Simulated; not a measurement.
LiPd, space group P-6m2: an equation of state with a fit, run with an electronic-structure code through its Python package.

Script `eos.py`:
```python
# -*- coding: utf-8 -*-
"""Bulk modulus of LiPd from an E(V) curve."""

import logging
import sys
import warnings

import dft as az
import numpy as np
from scipy.optimize import curve_fit

logging.basicConfig(stream=sys.stdout, format="%(levelname)s:%(name)s:%(message)s")
log = logging.getLogger("run")
log.setLevel(logging.INFO)

SMEARING = "Marzari-Vanderbilt"
WIDTH_EV = 0.05
CUTOFF = 450
XC = "pbesol"
KGRID = (10, 10, 6)

VECTORS = np.array([
    [2.7673, 0.0, 0.0],
    [-1.38365, 2.396552, 0.0],
    [0.0, 0.0, 4.1306],
])
SITES = [
    ("Li", (0.0, 0.0, 0.0)),
    ("Pd", (1 / 3, 2 / 3, 0.5)),
]


def crystal_on(cell):
    crystal = az.Crystal(lattice=az.Lattice.of(cell))
    for symbol, position in SITES:
        crystal = crystal.atom(symbol, position)
    return crystal

def vinet(v, e0, v0, b0, b1):
    eta = (v / v0) ** (1 / 3)
    return e0 + 2 * b0 * v0 / (b1 - 1) ** 2 * (2 - (5 + 3 * b1 * (eta - 1) - 3 * eta) * np.exp(-1.5 * (b1 - 1) * (eta - 1)))

warnings.simplefilter("ignore", az.DeckWarning)

# uniform scaling of the cell
volumes, energies, pressures = [], [], []
for scale in np.linspace(0.88, 1.12, 7):
    cell = VECTORS * scale ** (1 / 3)
    job = crystal_on(cell).calculation()
    job = job.occupations(SMEARING, width=WIDTH_EV)
    job = job.basis(CUTOFF).functional(XC)
    job = job.pseudopotentials("paw")
    job = job.kpoints(*KGRID)
    job = job.stress()
    data = job.run(threads=1, pin="off").report
    volumes.append(abs(np.linalg.det(cell)) / len(SITES))
    energies.append(data["free_energy_ev"] / len(SITES))
    pressures.append(np.trace(data["stress_gpa"]) / 3)
    log.info(f"V = {volumes[-1]:8.4f} A^3/atom  F = {energies[-1]:.5f} eV/atom  P = {pressures[-1]:8.3f} GPa")

guess = (min(energies), volumes[int(np.argmin(energies))], 0.5, 4.5)
(e0, v0, b0, b1), _ = curve_fit(vinet, np.array(volumes), np.array(energies), p0=guess, maxfev=20000)
log.info(f"Vinet fit: V0 = {v0:.4f} A^3/atom, B0 = {160.21766 * b0:.1f} GPa, B1 = {b1:.2f}")
print("largest residual", round(1000 * float(np.abs(vinet(np.array(volumes), e0, v0, b0, b1) - energies).max()), 3), "meV/atom")
```

Its results, one of them left out:

| V (Å³/atom) | F less the lowest row shown (meV/atom) |
| --- | --- |
| 12.053 | 52.36 |
| 12.601 | 16.99 |
| 13.149 | 0.91 |
| 13.697 | 0.00 |
| 14.245 | 11.08 |
| 14.793 | 31.36 |
| 15.341 | ? |

What is the missing energy at 15.341 Å³ an atom?

A third-order Birch-Murnaghan fit, E = E0 + (9 V0 B0 / 16) [(t - 1)³ B' + (t - 1)² (6 - 4t)] with t = (V0/V)^(2/3), through the 6 rows shown gives V0 = 13.454 Å³, B0 = 94.6 GPa, B' = 4.95 and E0 = -1.22 meV. At V = 15.341 Å³, t = 0.91624, and the fit extrapolates to 59.01 meV. The run gave 58.64 meV, a miss of 0.37 meV.

Notes:
- No spin polarisation was allowed.
- Shape and fractional positions are held along the curve, so the bulk modulus is an upper value where they are free to relax.
- The mesh is modest for a metal, so energies can be off by several to tens of meV an atom and pressures by half a GPa or more; differences at equal mesh fare better.
- Pressure is positive in compression.
- The structure is a deposited one; some such entries were measured under pressure or heat, so a shift against it needn't be the functional's error alone.
- It ran for 16 s on 1 thread of Arm Neoverse V1, with other jobs on the host, peak memory 0.42 GiB.

(A comment or docstring line of the script was reworded after the run, the code is as it ran.)
